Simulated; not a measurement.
Space group P-3m1 (No. 164). a = 4.708 Å, b = 4.708 Å, c = 7.964 Å, α = 90.00°, β = 90.00°, γ = 120.00°
```
atom site symmetry x y z
  Ba    1a      -3m.  0.0000  0.0000  0.0000
  Mg    2d       3m.  0.3333  0.6667  0.6250
  Sb    2d       3m.  0.3333  0.6667  0.2649
```

Equation of state of this BaMg₂Sb₂ structure (not necessarily the ground state), with shape and atoms relaxed at each volume where symmetry leaves them free. Computed with DFT LDA, scalar-relativistic, plane waves, PAW.

Cutoff 420 eV; k points 6×6×4 on the computed 5-atom cell (Γ-centred); Gaussian smearing, width 0.02 eV; no spin polarisation.

```tsv
V (Å³/atom)	E − E(largest V) (meV/atom)	P (GPa)	gap on mesh (eV)
26.904	38.46	7.14	0.64
27.821	4.16	4.90	0.69
28.738	-18.32	3.00	0.73
29.655	-30.71	1.37	0.77
30.572	-34.51	-0.01	0.79
31.489	-30.98	-1.19	0.81
32.407	-21.20	-2.20	0.83
33.630	0.00	-3.32	0.86
```

**Question.** Fit a third-order Birch–Murnaghan equation to E(V).

**Answer.** V0 = 30.57 Å³/atom, B0 = 43 GPa, B0' = 4.3.

Spin-orbit coupling is left out, which matters for the bands of heavy elements.

The gaps are read on the mesh, which can miss the band edges, so they can be too wide.

Wall-clock times with 5 atoms in the input, where recorded: LDA fixed-volume relaxation (4 runs), 26 to 32 s each; LDA cell relaxation, 43 s. They ran on one thread of Arm Neoverse V2. The times give a sense of scale, and aren't a controlled comparison. The hosts were shared with other jobs. The program was a development build.
